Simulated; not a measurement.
Deforming AgI

```
Ag I
1.0
     4.58000    0.00000    0.00000
    -2.29000    3.96640    0.00000
     0.00000    0.00000    7.51000
Ag I
2 2
Direct
  0.33333 0.66667 0.00000
  0.66667 0.33333 0.50000
  0.33333 0.66667 0.37500
  0.66667 0.33333 0.87500
```

Atoms are numbered in the order listed.

The cell is COD entry 1011050, as deposited and not checked against the literature; nothing was relaxed. It is an old determination, and later ones may differ.

Spin–orbit coupling is left out, though it moves levels of the heavy atoms by tenths of an eV or more.

Theory: DFT, LDA, PAW with the program's default frozen-core files, scalar-relativistic.

Numerical set-up: a Γ-centred 8×8×4 k mesh, Fermi–Dirac smearing of 0.02 eV, cutoff 420 eV, no spin polarisation; the PAW files were made with PBE, and the program remakes their frozen cores for this functional.

The unchanged cell is at -2.24 GPa.

x, y and z are the Cartesian axes of the cell as listed; fractional coordinates follow a strain, and an engineering shear is twice the off-diagonal strain component.

Vzz stands for the principal value of largest size of the field-gradient tensor, whatever its axis.

Spin–orbit coupling is left out, which moves gradients at and beside heavy atoms by some per cent and at worst by a factor of two.

(1) One change gave: energy change +1.6 meV/atom; stress change (xx, yy, zz, yz, xz, xy) 0.04, 0.03, 0.02, -0.22, -0.23, -0.37 GPa, compression positive; change of the force on I4 (0.103, 0.033, -0.007) eV/Å; Vzz in 10²¹ V/m²: Ag1 0.15 → -0.88 (η = 0.95), Ag2 0.15 → -0.64 (η = 0.18), I3 0.38 → 2.30 (η = 0.14), I4 0.38 → 1.07 (η = 0.17); gap on the k mesh 1.08 → 1.05 eV. Which change was it?
A. equal xy, yz and zx engineering shear strains of -2 %
B. equal xy, yz and zx engineering shear strains of +2 %
C. equal xy, yz and zx engineering shear strains of -1 %
D. equal xy, yz and zx engineering shear strains of +1 %

Results:

(1) B. For equal xy, yz and zx engineering shear strains of -2 %: energy change +1.7 meV/atom; stress change (xx, yy, zz, yz, xz, xy) 0.04, 0.03, 0.02, 0.24, 0.24, 0.38 GPa, compression positive; change of the force on I4 (-0.120, -0.045, -0.007) eV/Å; Vzz in 10²¹ V/m²: Ag1 0.15 → -0.95 (η = 0.57), Ag2 0.15 → 0.61 (η = 0.61), I3 0.38 → -2.26 (η = 0.25), I4 0.38 → -1.08 (η = 0.48); gap on the k mesh 1.08 → 1.05 eV. For equal xy, yz and zx engineering shear strains of -1 %: energy change +0.4 meV/atom; stress change (xx, yy, zz, yz, xz, xy) 0.01, 0.01, 0.00, 0.12, 0.12, 0.19 GPa, compression positive; change of the force on I4 (-0.057, -0.021, -0.002) eV/Å; Vzz in 10²¹ V/m²: Ag1 0.15 → -0.50 (η = 0.41), Ag2 0.15 → 0.32 (η = 0.75), I3 0.38 → -1.15 (η = 0.43), I4 0.38 → -0.58 (η = 0.88); gap on the k mesh 1.08 → 1.07 eV. For equal xy, yz and zx engineering shear strains of +1 %: energy change +0.4 meV/atom; stress change (xx, yy, zz, yz, xz, xy) 0.01, 0.01, 0.00, -0.11, -0.11, -0.19 GPa, compression positive; change of the force on I4 (0.053, 0.018, -0.002) eV/Å; Vzz in 10²¹ V/m²: Ag1 0.15 → -0.47 (η = 0.79), Ag2 0.15 → -0.34 (η = 0.31), I3 0.38 → 1.19 (η = 0.24), I4 0.38 → 0.63 (η = 0.29); gap on the k mesh 1.08 → 1.07 eV.

Run times: 5 timed runs behind this (inputs of 4 atoms) needed 67 s to 1.8 min of wall time each (median 68 s), on one thread of Arm Neoverse V1. Launch command: `dft run input.yaml --threads 1 --pin off --max-ram 4096MiB --backend cpu --events-out ev --progress --plain --runs-dir out`. The hosts were shared, so the times are rough. The program was a development build.
